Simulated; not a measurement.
**TiPt: equation of state with PBEsol**

The system is TiPt.

```xyz
2
Lattice="3.1920 0.0000 0.0000 0.0000 3.1920 0.0000 0.0000 0.0000 3.1920" Properties=species:S:1:pos:R:3 pbc="T T T"
Pt    0.0000    0.0000    0.0000
Ti    1.5960    1.5960    1.5960
```

| Property | Result |
| --- | --- |
| Program | unnamed code |
| Task | equation of state |
| Functional | PBEsol |
| Potentials or basis | all-electron LAPW, scalar-relativistic |
| Basis error allowed | 0.001 eV/atom |
| k mesh | 8 × 8 × 8 |
| Occupations | fermi-dirac, width 0.05 eV |
| Spin | no spin polarisation |

```yaml
Equilibrium_volume: 15.49 Å³/atom
Bulk_modulus: 202 GPa
Pressure_derivative_of_the_bulk_modulus: 4.6
```

Energy against volume, from the lowest point:
| volume (Å³/atom) | energy (meV/atom) |
| --- | --- |
| 15.286 | 1.18 |
| 15.611 | 0.00 |
| 15.936 | 7.09 |
| 16.261 | 21.52 |
| 16.587 | 42.51 |
| 16.912 | 69.30 |
| 17.237 | 101.26 |

All runs of the series together: 3.6 min on 1 thread of Intel(R) Xeon(R) Processor @ 2.50GHz (Skylake/Cascade Lake) (shared host).

The run has no spin-orbit coupling, so splittings on Pt are missing.
